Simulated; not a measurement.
# CsBr: optical response by level, part 2 of 3

Aim: the dielectric function of CsBr in the independent-particle picture, and how it depends on the functional and on the gap. The runs, in order: HSE06 for the gap; optics with PBE on 4×4×4; optics with r2SCAN on 4×4×4; optics with PBE and scissors to the HSE06 gap on 4×4×4; optics with PBE with spin-orbit coupling on 4×4×4.

Plane waves, PAW; no local fields, no excitons; no spin-orbit coupling unless a run is so named. Earlier steps stand in the parts before.

### Step 4. Optics, r2SCAN

The COD entry's cell or inner coordinates are ideal or old and differ from later refinements, so a difference from it is no clean test against experiment.

The input, input.yaml:

```yaml
crystal:
  lattice:
    - [4.3196005605, 0.0, 0.0]
    - [0.0, 4.3196005605, 0.0]
    - [0.0, 0.0, 4.3196005605]
  atoms:
    - { symbol: Cs, position: [0.0, 0.0, 0.0] }
    - { symbol: Br, position: [0.5, 0.5, 0.5] }
kpoints:
  mp_grid: { grid: [4, 4, 4] }
hamiltonian:
  xc: r2scan
scf:
  occupations: { method: fixed }
output:
  optics:
    e_range: [0, 19]
    de: 0.05
    sigma: 0.1
    bands: { spectra_wanted_up_to: 19 }
```

On the command line:

```console
> dft run input.yaml --threads 4 --pin off --max-ram 3686MiB --backend cpu --events-out ev --progress --plain --runs-dir out
```

Output:

```text
Warning: RAYON_NUM_THREADS=4 ignored (pool sized by the plan → 4); use --threads N
Engine: dft, aarch64-unknown-linux-gnu
Pseudopotentials: kind: paw
Pseudopotential: Cs, paw, valence charge 9, recommended cutoff 500 eV (meta_gga), Cs.paw
Pseudopotential: Br, paw, valence charge 7, recommended cutoff 500 eV (meta_gga), Br.paw
Functional definition: r2SCAN
  parameter k0 = 0.174
  parameter k1 = 0.065
  parameter a1 = 4.9479
  exchange = r2scan_x(k0 = k0, k1 = k1, a1 = a1)
  correlation = r2scan_c
Crystal: 2 atoms, lattice volume = 80.599 Å³
Basis set: ecut = 500 eV, 2103 PW (Γ), exchange–correlation on 128×128×128 points (64 copies of the dense FFT grid, shifted against one another)
Bands: 12, of which v1, the nominal top of the filled ones, is band 8 counted from 1 (7 counted from 0)
Symmetry: 48 space group operations
Space group: Pm-3m (ITA 221), of the structure as read, at distance tolerance 4.3e-5 Å
k-points: 10 of 64
Non-local potential: Cs, projectors of the file, l = 0: 3, l = 1: 2, l = 2: 2, l = 3: 2
Non-local potential: Br, projectors of the file, l = 0: 2, l = 1: 2, l = 2: 2
PAW form: soft (Blöchl's): semilocal exchange-correlation on the pseudo side does not see the compensation charge
PAW frozen core: Cs, regenerated for the run's functional (the file was generated under x = pbe(κ = 0.804, μ = 0.2195149727645171), c = pbe(β = 0.06672455060314922))
PAW frozen core: Br, regenerated for the run's functional (the file was generated under x = pbe(κ = 0.804, μ = 0.2195149727645171), c = pbe(β = 0.06672455060314922))
PAW one-centre angular grid: Cs, 302 points (default); XC on 160 Gauss nodes
PAW one-centre angular grid: Br, 302 points (default); XC on 160 Gauss nodes
Initial density: superposition of atomic densities (neutral atoms: chi_scale 0, normalization atom), corrected by the library's trained network
Initial wavefunctions: pseudopotential atomic-orbital guess
Functional: x = r2scan, c = r2scan; τ floored in thin density (d = 2e-4 eV/Å³)
SCF iter   1: F=—  HF=-8482.822411 eV  |F-HF|=—  |Δ(HF+E_count)|=         —  Δρ=2.67e-3  dr2=9.24e-3  dr2_τ=2.33e-3  ethr=1.77e-3  ⟨swp⟩=6.2  Hψ=706  notcnv=0  defer=17
preconditioner: auto → Resta (q_TF=auto, 2.084 Å⁻¹)  ε∞=2.5  [insulator: Δε(μ)=5.299 eV  Ē_g=12.502 eV  n_scr=18 (ndim 8)  ℏωp=15.5 eV  f_vac=0.000  ε∞_Penn≈2.5]
SCF iter   2: F=—  HF=-8482.836442 eV  |F-HF|=—  |Δ(HF+E_count)|=   1.40e-2  Δρ=1.23e-3  dr2=1.92e-3  dr2_τ=9.40e-5  ethr=5.78e-5  ⟨swp⟩=2.8  Hψ=309  notcnv=0  defer=17
SCF iter   3: F=—  HF=-8482.835802 eV  |F-HF|=—  |Δ(HF+E_count)|=   6.39e-4  Δρ=2.52e-4  dr2=4.08e-5  dr2_τ=5.57e-6  ethr=1.20e-5  ⟨swp⟩=3.0  Hψ=234  notcnv=0  defer=18
SCF iter   4: F=—  HF=-8482.835836 eV  |F-HF|=—  |Δ(HF+E_count)|=   3.40e-5  Δρ=4.34e-5  dr2=1.62e-6  dr2_τ=2.71e-7  ethr=2.55e-7  ⟨swp⟩=2.0  Hψ=222  notcnv=0  defer=18
SCF iter   5: F=—  HF=-8482.835841 eV  |F-HF|=—  |Δ(HF+E_count)|=   4.72e-6  Δρ=7.11e-6  dr2=4.47e-8  dr2_τ=1.07e-8  ethr=1.01e-8  ⟨swp⟩=2.0  Hψ=189  notcnv=0  defer=6
SCF iter   6: F=—  HF=-8482.835841 eV  |F-HF|=—  |Δ(HF+E_count)|=  3.64e-12  Δρ=2.16e-6  dr2=5.15e-9  dr2_τ=9.41e-10  ethr=2.80e-10  ⟨swp⟩=2.0  Hψ=194  notcnv=0  defer=6
SCF iter   7: F=—  HF=-8482.835841 eV  |F-HF|=—  |Δ(HF+E_count)|=  2.15e-10  Δρ=3.52e-7  dr2=1.30e-10  dr2_τ=1.44e-11  ethr=3.22e-11  ⟨swp⟩=2.1  Hψ=189  notcnv=0  defer=6
SCF iter   8: F=-8482.835841 eV  HF=-8482.835841 eV  |F-HF|=1.82e-12  |Δ(HF+E_count)|=  1.98e-10  Δρ=7.05e-8  dr2=3.10e-12  dr2_τ=1.36e-12  ethr=1.00e-12  ⟨swp⟩=6.5  Hψ=653  notcnv=0
SCF 1 converged in 8 iterations: F = -8482.835841 eV  dr2 = 3.10e-12
NSCF: frozen V_eff on 10 k-points
Optics k sum: 0 of 10 k-points
[...]
output.optics: what the bands over the 39 summed would add to eps1, eps2 and the energy-loss function is held between a lower and an upper bound (7 Lanczos steps). eps1, eps2 and their loss function (loss_summed_bands) are given on every row as the summed bands alone make them. Along an axis, on a row where the two bounds hold the loss function to about 1 % of the greater of itself and 0.5 % of |1/eps|, its cell (loss_completed) is given, with the completed eps1 and eps2 that it is formed of (a cell that is left empty reads nan in the table and null in the record). The two bounds hold it so along every axis on all 381 rows up to 19.000 eV. The run works to bound the rows up to 19.000 eV and no higher ones: a peak of the loss function over that energy may be left empty with no warning. To have the run work for it, set output.optics.bands.spectra_wanted_up_to to a higher energy. perfect_screening_sum, loss_f_sum_n_eff and, beside carriers, perfect_screening_limit are those of loss_summed_bands: over the bounded function the two sums would run over rows that are not all bounded, and lack what the bands left out lay past the top of the energy grid. Bounded is said of the bands left out alone, which are those that the basis at basis.ecutwfc holds: it says nothing of that cutoff, of the k-point mesh, of what the sum inside its cells errs by (eps2_relative_error), of the factors of all_electron_strengths, nor of how far the SCF is converged. The bands left out are taken at the k-points, and what their mean over the points' cells stands off that by is in neither bound: the run's estimate of it, which the test of a row counts in, is 0.07 % of |eps| at the most among the values given; where the mean stood off by over 0.5 % the points' spread read 0.1 to 3 times that
SCF converged after 8 iterations
Free energy (F): -8482.835841 eV
Harris-Foulkes:  -8482.835841 eV  (|F-HF|=1.82e-12)
Internal energy: -8482.835841 eV  (E = F + TS)
E sigma→0 (E₀):  -8482.835841 eV
Fermi energy:    2.542123 eV
--- Per-component energies (eV) ---
  E_band       = -68.750420
  E_kinetic    = 277.422502
  E_local      = -422.448919  (includes V_loc(G=0)·N_el)
  E_nonlocal   = 99.041962
  E_hartree    = 124.608071
  E_xc         = -414.744345
  E_vxc        = -254.179262  (∫ρ·V_xc dr)
  E_paw        = -7363.399320  (= ΣΔE_a)
  E_vpaw       = -30.323941  (= ΣTr[D̂ρ^β])
  E_aug_tail   = -0.000000  (compensation charges beyond the density's cutoff)
  E_vtau       = 12.521090  (kinetic-family band-sum trace: ∫τ·v_τ [+ j·A + Jᵃ·Aᵃ] dr)
  E_ewald      = -783.207478
  E_core_change = -0.108314  (= ΣΔE_core)
  E_smearing   = -0.000000  (= −TS)
  E_closure    = 0.000000  (closes the sum)
  Σ components = -8482.835841   (vs F -8482.835841, Δ=0.00e0)
--- Band table (eV; the first three rows and the last of 10) ---
  k-point 0: bands = ["-17.7747", "-10.2111", "-4.0172", "-4.0172", "-4.0172", "2.5401", "2.5401", "2.5401", "7.7436", "7.9723", "7.9723", "12.3133"]
  k-point 1: bands = ["-17.7490", "-10.2175", "-4.2080", "-3.9685", "-3.9685", "1.8397", "2.4490", "2.4490", "8.3571", "9.0060", "9.2216", "12.0466"]
  k-point 2: bands = ["-17.7230", "-10.2260", "-4.3771", "-3.9183", "-3.9183", "1.2906", "2.3539", "2.3539", "8.9792", "10.4069", "10.9187", "11.3032"]
  k-point 9: bands = ["-17.6373", "-10.0344", "-4.4016", "-4.4016", "-4.4016", "1.4228", "1.4228", "1.4228", "11.4512", "11.4512", "11.4512", "12.2944"]
```

Wall time 6 s (4 threads of Arm Neoverse V2, shared host); peak memory 0.68 GiB.

optics.tsv begins:

```
# eps_inf(xx yy zz) = 3.059820 3.059820 3.059820
# eps_inf_bands = all
# eps_inf_summed_bands(xx yy zz) = 3.046999 3.046999 3.046999
# eps_inf_completed(xx yy zz) = 3.059820 3.059820 3.059820
# eps2_relative_error = 0.0037
# eps_inf_relative_error = 0.0040
# f_sum_n_eff(xx yy zz) = 16.359337 16.359337 16.359337 of n_electrons = 16.000000
# n_bands = 39
# n_bands_set_by = photon_energy
# valid_up_to_ev = 23.528474
# least_direct_gap_ev = 5.203483e0 at k(fractional) = 0.000000 0.000000 0.000000, k_point = 0, channel = 0, bands = 7 8 (counted from 0)
```

The dielectric function from optics.tsv (isotropic), one row in 18 (narrow peaks fall between the rows):

```tsv
E (eV)	ε₂ xx	ε₁ xx
5.00	0.00	4.27
5.90	0.89	5.28
6.80	4.58	5.50
7.70	2.99	1.81
8.60	4.04	3.43
9.50	2.23	-0.25
10.40	1.02	0.97
11.30	0.78	1.96
12.20	1.73	3.62
13.10	4.20	0.91
14.00	2.84	0.31
14.90	2.59	0.78
15.80	3.36	-0.97
16.70	1.85	-1.30
17.60	1.14	-0.19
18.50	0.71	-0.21
```

Tallest peaks of ε₂: 5.1 at 7.35 eV, 5.7 at 8.95 eV, 5.0 at 12.90 eV.

### Step 5. Optics, PBE + 1.17 eV scissors

The scissors of 1.170 eV comes from the difference of HSE06 and PBE direct gaps in separate runs.

input.yaml: that of step 4 with these lines changed.

```diff
@@ -11,3 +11,3 @@
 hamiltonian:
-  xc: r2scan
+  xc: pbe
 scf:
@@ -20 +20,6 @@
     bands: { spectra_wanted_up_to: 19 }
+    scissors: 1.17
+  write_density: true
+  write_potential: true
+  elf: true
+  volumetric_format: npy
```

On the command line:

```console
> dft run input.yaml --threads 4 --pin off --max-ram 3686MiB --backend cpu --events-out ev --progress --plain --runs-dir out
```

Output:

```text
Warning: RAYON_NUM_THREADS=4 ignored (pool sized by the plan → 4); use --threads N
[... 9 set-up lines as earlier in the session ...]
Crystal: 2 atoms, lattice volume = 80.599 Å³
Basis set: ecut = 420 eV, 1575 PW (Γ)
Bands: 12, of which v1, the nominal top of the filled ones, is band 8 counted from 1 (7 counted from 0)
[... 2 set-up lines as earlier in the session ...]
k-points: 10 of 64
[... 8 set-up lines as earlier in the session ...]
SCF iter   1: F=—  HF=-8457.473364 eV  |F-HF|=—  |Δ(HF+E_count)|=         —  Δρ=3.14e-4  dr2=8.04e-5  ethr=1.77e-3  ⟨swp⟩=5.8  Hψ=680  notcnv=0  defer=17
preconditioner: auto → Resta (q_TF=auto, 2.084 Å⁻¹)  ε∞=2.8  [insulator: Δε(μ)=4.444 eV  Ē_g=11.699 eV  n_scr=18 (ndim 8)  ℏωp=15.5 eV  f_vac=0.000  ε∞_Penn≈2.8]
SCF iter   2: F=—  HF=-8457.473703 eV  |F-HF|=—  |Δ(HF+E_count)|=   3.39e-4  Δρ=1.96e-4  dr2=3.73e-5  ethr=5.02e-7  ⟨swp⟩=3.5  Hψ=376  notcnv=0  defer=17
SCF iter   3: F=—  HF=-8457.473836 eV  |F-HF|=—  |Δ(HF+E_count)|=   1.33e-4  Δρ=9.27e-5  dr2=8.45e-6  ethr=2.33e-7  ⟨swp⟩=2.0  Hψ=213  notcnv=0  defer=17
SCF iter   4: F=—  HF=-8457.473834 eV  |F-HF|=—  |Δ(HF+E_count)|=   1.43e-6  Δρ=3.79e-5  dr2=1.14e-6  ethr=5.28e-8  ⟨swp⟩=2.0  Hψ=147  notcnv=0  defer=9
SCF iter   5: F=—  HF=-8457.473834 eV  |F-HF|=—  |Δ(HF+E_count)|=   2.88e-7  Δρ=1.20e-5  dr2=1.70e-7  ethr=7.12e-9  ⟨swp⟩=2.0  Hψ=190  notcnv=0  defer=2
SCF iter   6: F=—  HF=-8457.473834 eV  |F-HF|=—  |Δ(HF+E_count)|=   3.58e-8  Δρ=3.07e-6  dr2=1.05e-8  ethr=1.06e-9  ⟨swp⟩=2.0  Hψ=161  notcnv=0  defer=2
SCF iter   7: F=—  HF=-8457.473834 eV  |F-HF|=—  |Δ(HF+E_count)|=   2.43e-9  Δρ=9.26e-7  dr2=8.53e-10  ethr=6.55e-11  ⟨swp⟩=2.1  Hψ=176  notcnv=0  defer=2
SCF iter   8: F=—  HF=-8457.473834 eV  |F-HF|=—  |Δ(HF+E_count)|=  2.64e-10  Δρ=1.24e-7  dr2=1.57e-11  ethr=5.33e-12  ⟨swp⟩=2.1  Hψ=164  notcnv=0  defer=2
SCF iter   9: F=-8457.473834 eV  HF=-8457.473834 eV  |F-HF|=0.00e0  |Δ(HF+E_count)|=  1.82e-12  Δρ=5.04e-9  dr2=2.12e-14  ethr=1.00e-12  ⟨swp⟩=5.7  Hψ=570  notcnv=0
SCF 1 converged in 9 iterations: F = -8457.473834 eV  dr2 = 2.12e-14
NSCF: frozen V_eff on 10 k-points
Optics k sum: 0 of 10 k-points
[...]
output.optics: what the bands over the 39 summed would add to eps1, eps2 and the energy-loss function is held between a lower and an upper bound (7 Lanczos steps). eps1, eps2 and their loss function (loss_summed_bands) are given on every row as the summed bands alone make them. Along an axis, on a row where the two bounds hold the loss function to about 1 % of the greater of itself and 0.5 % of |1/eps|, its cell (loss_completed) is given, with the completed eps1 and eps2 that it is formed of (a cell that is left empty reads nan in the table and null in the record). The two bounds hold it so along every axis on all 381 rows up to 19.000 eV. The run works to bound the rows up to 19.000 eV and no higher ones: a peak of the loss function over that energy may be left empty with no warning. To have the run work for it, set output.optics.bands.spectra_wanted_up_to to a higher energy. perfect_screening_sum, loss_f_sum_n_eff and, beside carriers, perfect_screening_limit are those of loss_summed_bands: over the bounded function the two sums would run over rows that are not all bounded, and lack what the bands left out lay past the top of the energy grid. Bounded is said of the bands left out alone, which are those that the basis at basis.ecutwfc holds: it says nothing of that cutoff, of the k-point mesh, of what the sum inside its cells errs by (eps2_relative_error), of the factors of all_electron_strengths, nor of how far the SCF is converged. The bands left out are taken at the k-points, and what their mean over the points' cells stands off that by is in neither bound: the run's estimate of it, which the test of a row counts in, is 0.07 % of |eps| at the most among the values given; where the mean stood off by over 0.5 % the points' spread read 0.1 to 3 times that
SCF converged after 9 iterations
Free energy (F): -8457.473834 eV
Harris-Foulkes:  -8457.473834 eV  (|F-HF|=0.00e0)
Internal energy: -8457.473834 eV  (E = F + TS)
E sigma→0 (E₀):  -8457.473834 eV
Fermi energy:    2.905999 eV
--- Per-component energies (eV) ---
  E_band       = -60.125256
  E_kinetic    = 276.748238
  E_local      = -422.730502  (includes V_loc(G=0)·N_el)
  E_nonlocal   = 100.305812
  E_hartree    = 124.665168
  E_xc         = -439.964828
  E_vxc        = -231.509941  (∫ρ·V_xc dr)
  E_paw        = -7313.290243  (= ΣΔE_a)
  E_vpaw       = -32.269199  (= ΣTr[D̂ρ^β])
  E_aug_tail   = -0.000002  (compensation charges beyond the density's cutoff)
  E_ewald      = -783.207478
  E_smearing   = -0.000000  (= −TS)
  E_closure    = 0.000000  (closes the sum)
  Σ components = -8457.473834   (vs F -8457.473834, Δ=0.00e0)
--- Band table (eV; the first three rows and the last of 10) ---
  k-point 0: bands = ["-16.8868", "-9.4300", "-3.4935", "-3.4935", "-3.4935", "2.9013", "2.9013", "2.9013", "7.3432", "7.8523", "7.8523", "11.9702"]
  k-point 1: bands = ["-16.8626", "-9.4353", "-3.6880", "-3.4454", "-3.4454", "2.1798", "2.8090", "2.8090", "8.2264", "8.6171", "9.0550", "11.7127"]
  k-point 2: bands = ["-16.8381", "-9.4426", "-3.8602", "-3.3958", "-3.3958", "1.6319", "2.7124", "2.7124", "8.8342", "10.1079", "10.5529", "11.0589"]
  k-point 9: bands = ["-16.7566", "-9.2606", "-3.8754", "-3.8754", "-3.8754", "1.7857", "1.7857", "1.7857", "11.1322", "11.1322", "11.1322", "11.9519"]
```

Run time: 4 s. Hardware: 4 threads of Arm Neoverse V2, shared host; peak memory 0.55 GiB.

From the head of optics.tsv:

```
# eps_inf(xx yy zz) = 3.041853 3.041853 3.041853
# eps_inf_bands = all
# eps_inf_summed_bands(xx yy zz) = 3.028468 3.028468 3.028468
# eps_inf_completed(xx yy zz) = 3.041853 3.041853 3.041853
# eps2_relative_error = 0.0031
# eps_inf_relative_error = 0.0039
# f_sum_n_eff(xx yy zz) = 15.520664 15.520664 15.520664 of n_electrons = 16.000000
# n_bands = 39
# n_bands_set_by = photon_energy
# valid_up_to_ev = 25.143275
# least_direct_gap_ev = 4.441921e0 at k(fractional) = 0.000000 0.000000 0.000000, k_point = 0, channel = 0, bands = 7 8 (counted from 0)
```

The dielectric function from optics.tsv (isotropic), one row in 18 (narrow peaks fall between the rows):

```csv
E (eV),ε₂ xx,ε₁ xx
5.40,0.00,4.30
6.30,0.86,5.40
7.20,4.12,6.63
8.10,3.67,1.29
9.00,3.07,3.41
9.90,2.79,-0.77
10.80,1.14,0.70
11.70,0.82,1.76
12.60,1.60,3.52
13.50,4.72,1.10
14.40,2.88,0.19
15.30,2.81,0.78
16.20,3.21,-1.47
17.10,1.19,-1.54
18.00,1.44,-0.62
18.90,0.71,-0.25
```

Tallest peaks of ε₂: 5.8 at 7.45 eV, 5.6 at 7.85 eV, 6.1 at 9.50 eV.

[end of part 2 of 3]
